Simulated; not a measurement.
# Property card for HfS3

Theory: DFT r2SCAN, scalar-relativistic, plane waves, PAW.

Plane waves to 500 eV, a k mesh through Γ of 6×8×4 on the computed 8-atom cell and Gaussian smearing (0.02 eV); no spin polarisation.

The structure is relaxed at this level of theory with its symmetry kept. Whether it is the stable form of this composition wasn't checked.

```
Hf S
1.0
     5.14253    0.00000    0.00337
     0.00000    3.60870    0.00000
    -1.20192    0.00000    9.14743
Hf S
2 6
Direct
  0.28504 0.75000 0.65079
  0.71496 0.25000 0.34921
  0.87704 0.75000 0.17922
  0.12296 0.25000 0.82078
  0.23796 0.25000 0.44837
  0.76204 0.75000 0.55163
  0.52686 0.25000 0.82055
  0.47314 0.75000 0.17945
```

```
Space group                                                                                                                                 : P2_1/m (No. 11)
Volume per atom                                                                                                                             : 143.2 bohr³
Formation energy from the elements' standard states (uncorrected)                                                                           : -1.372 eV/atom
Generalised Kohn–Sham band gap                                                                                                              : 1.48 eV, indirect from Γ to B
Löwdin character of the top 1 eV of the valence band                                                                                        : S 3p 81 %, Hf 5d 16 %
Löwdin character of the lowest 1 eV of the conduction band                                                                                  : S 3p 46 %, Hf 5d 42 %, unprojected 5 %
Electron masses at the edge by Cartesian direction of the standard setting (m_e; degenerate bands sorted by energy; no spin-orbit coupling) : x: 1.0; y: 0.28; z: 3.7
Hole masses at the edge by Cartesian direction of the standard setting (m_e; degenerate bands sorted by energy; no spin-orbit coupling)     : x: 0.38; y: 4.0; z: 4.1
Bader charges (e)                                                                                                                           : Hf (2 in the cell) 2.19, S (2 in the cell) -0.52, S (2 in the cell) -1.15, S (2 in the cell) -0.52
```

Spin-orbit coupling is left out, which matters for the bands of heavy elements. Each cell of HfS3 holds layers, and where no dispersion correction was added their binding is poorly described.

Time and hardware: 4 of the runs behind this (inputs of 2 to 32 atoms) took 31 s to 2.8 min of wall time each, on 1 to 10 threads of Arm Neoverse V2 or Intel Xeon Platinum 8259CL (Skylake/Cascade Lake), where recorded. Of these: r2SCAN single point, 2.8 min on 2 threads. Launch command of the longest: `dft run input.yaml --threads 2 --pin off --max-ram 5120MiB --backend cpu --events-out ev --progress --plain --runs-dir out`. Some hosts were shared, and the program was a development build.
